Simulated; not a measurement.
Fe under changes of volume

One of the cells (11.078 Å³/atom); the others are scaled copies at fixed shape and fractional positions:

```
Fe
1.0
     0.02466    1.74032    1.76881
     1.76939    0.00758    1.78590
     1.79126    1.77927   -0.01429
Fe
1
Direct
  0.00000 0.00000 0.00000
```

This isn't the form of Fe at room conditions, which is bcc.

- Program: an electronic-structure code
- Functional: PBE
- Potentials or basis: built-in PAW
- Cutoff: 420 eV (not typed: the program's choice for these potentials)
- k mesh: 13 × 13 × 13
- Occupations: fermi-dirac, width 0.05 eV
- Spin: collinear spin, ferromagnetic start
- Starting moments: [3.0] μB

```tsv
volume (Å³/atom)	energy over the lowest point (meV/atom)	pressure (GPa)	moment (μB per cell)
10.413	0.80	3.1	0.94
10.634	0.00	-1.8	0.99
10.856	6.04	-6.2	1.05
11.078	17.92	-9.5	1.15
11.299	33.10	-11.0	1.35
11.521	30.97	7.3	2.49
11.742	?	?	?
```

Task: What does the run at 11.742 Å³/atom give?

Result: Energy over the lowest point 21.28 meV/atom; pressure 4.8 GPa; moment 2.57 μB per cell.

The energies don't lie on one smooth curve, so no fit is given. The run at 11.742 Å³/atom lies farthest off, from a change of basis, grid or state.

Energies are extrapolated to zero smearing.

Cost: 7 timed runs behind this (PBE single point) took 62 s to 2.1 min of wall time each (median 75 s), on 2 threads of Arm Neoverse V1. Launch command: `dft run input.yaml --threads 2 --pin off --max-ram 5632MiB --backend cpu --events-out ev --progress --plain --runs-dir out`. The hosts were shared, so the times are rough. The program was a development build.
